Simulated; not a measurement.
NaAlBr4, one structure, two calculations

Cell: a Materials Project structure (computed, not necessarily an observed phase).

```
Na Al Br
1.0
    13.80995    0.00000    0.00000
     0.00000    7.52194    0.00000
     0.00000    0.00000    7.52428
Na Al Br
4 4 16
Direct
  0.15422 0.25000 0.45216
  0.84578 0.75000 0.54784
  0.34578 0.75000 0.95216
  0.65422 0.25000 0.04784
  0.39937 0.25000 0.20052
  0.60063 0.75000 0.79948
  0.10063 0.75000 0.70052
  0.89937 0.25000 0.29948
  0.44649 0.25000 0.90607
  0.55351 0.75000 0.09393
  0.05351 0.75000 0.40607
  0.94649 0.25000 0.59393
  0.30195 0.49422 0.26087
  0.69805 0.50578 0.73913
  0.19805 0.50578 0.76087
  0.69805 0.99422 0.73913
  0.80195 0.49422 0.23913
  0.30195 0.00578 0.26087
  0.80195 0.00578 0.23913
  0.19805 0.99422 0.76087
  0.03553 0.25000 0.12555
  0.96447 0.75000 0.87445
  0.46447 0.75000 0.62555
  0.53553 0.25000 0.37445
```

Atoms are numbered from 1 in the order listed; like atoms form one site, named after its first atom.

First run. The numbers come from a DFT calculation (PBE, plane waves and PAW, scalar-relativistic, 420 eV cutoff, Γ-centred 2×4×4 k-points, Fermi–Dirac smearing 0.02 eV).

| site | atom | V_zz (10²¹ V/m²) | η |
| --- | --- | --- | --- |
| Na | 1 | 0.33 | 0.99 |
| Al | 5 | 0.61 | 0.94 |
| Br9 | 9 | 26.3 | 0.13 |
| Br13 | 13 | 26.1 | 0.49 |
| Br21 | 21 | 28.4 | 0.30 |

Second run. The same atoms and settings, except that the functional is r2SCAN and the cutoff is 500 eV.

Problem. What does the second run give?

Solution. 

```csv
site,atom,V_zz,η,change of V_zz
Na,1,-0.36,0.95,–
Al,5,0.61,0.96,0.00
Br9,9,25.2,0.10,-1.04
Br13,13,25.3,0.48,-0.83
Br21,21,27.4,0.29,-1.05
```

The largest change of V_zz along a kept axis is on Br21, from 28.4 to 27.4. In per cent, |V_zz| changes by -1 on Al, -4 to -3 on Br (all sites that start above 0.5). On Na the largest principal value lies along another axis in the second run, so the two V_zz can't be compared directly.

For the second run: With these PAW files V_zz is typically within 2 to 3 % of all-electron values, but misses above 10 % occur on Al.

Run times: of two timed runs behind this (inputs of 24 atoms), the shorter took 1.8 min of wall time and the longer 3.3 min, on one thread of AMD EPYC 7R13 (Zen 3). Launch command: `dft run input.yaml --threads 1 --pin off --max-ram 2560MiB --backend cpu --events-out ev --progress --plain --runs-dir out`. The hosts were shared with other jobs. The program was a development build.
